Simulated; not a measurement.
A crystal relaxed with r2SCAN in a plane-wave code has space group P3m1 (No. 156) and a = 4.319 Å, c = 5.253 Å.

```json
{"atom": "Ba", "site": "1a", "x": "0.0000", "y": "0.0000", "z": "0.0014"}
{"atom": "Al", "site": "1c", "x": "0.6667", "y": "0.3333", "z": "0.4635"}
{"atom": "Xx", "site": "1b", "x": "0.3333", "y": "0.6667", "z": "0.5430"}
{"atom": "H", "site": "1c", "x": "0.6667", "y": "0.3333", "z": "0.1350"}
```

The r2SCAN gap is indirect, 0.97 eV (H–A (0.94 of the way from H) to k = (0, -0.458, -0.146)), below the direct gap of 1.39 eV at k = (0, 0.417, 1/6). The HSE06 gap is indirect, 1.20 eV (H–A (0.94 of the way from H) to k = (0, -0.458, -0.146)), below the direct gap of 1.64 eV at k = (0, 0.417, 1/6). Meshes: r2SCAN 12×12×6, HSE06 6×6×4. r2SCAN's ε∞ is 12.8 along x and y, 10.4 along z.

Task: Which element is Xx?
A. Sn
B. Si
C. Ge
D. Pb

Result: B. Xx is Si: BaAlSiH (P3m1) from a database of computed structures. Ba has 3 H at 2.59 Å and 6 Si at 3.47–3.78 Å; Al has 1 H at 1.73 Å and 3 Si at 2.53 Å; Si has 3 Al at 2.53 Å and 6 Ba at 3.47–3.78 Å; H has 1 Al at 1.73 Å and 3 Ba at 2.59 Å.

Calculated for a static, non-magnetic cell.

Spin-orbit coupling is left out.

Where an edge lies off the special points, it is a point of the mesh or the k point where a search put PBE's edge or least direct gap, reused for the other functionals, whose own edges may lie a little apart.

Coordinates of k points refer to the reciprocal vectors of the primitive cell of the runs.

The meshes of the hybrids are coarse, so their gaps aren't converged to the digits shown.

Run times: 8 timed runs behind this (inputs of 4 atoms) took 10 s to 2.8 min of wall time each (median 27 s), on 2 threads of Arm Neoverse V1. Of these: PBE band structure, 13 s; PBE relaxation, 16 s; r2SCAN single point, 23 s; r2SCAN relaxation, 31 s; HSE06 single point, 2.6 min. The times give a sense of scale, and aren't a controlled comparison. The hosts were shared, so the times are rough. The program was a development build.
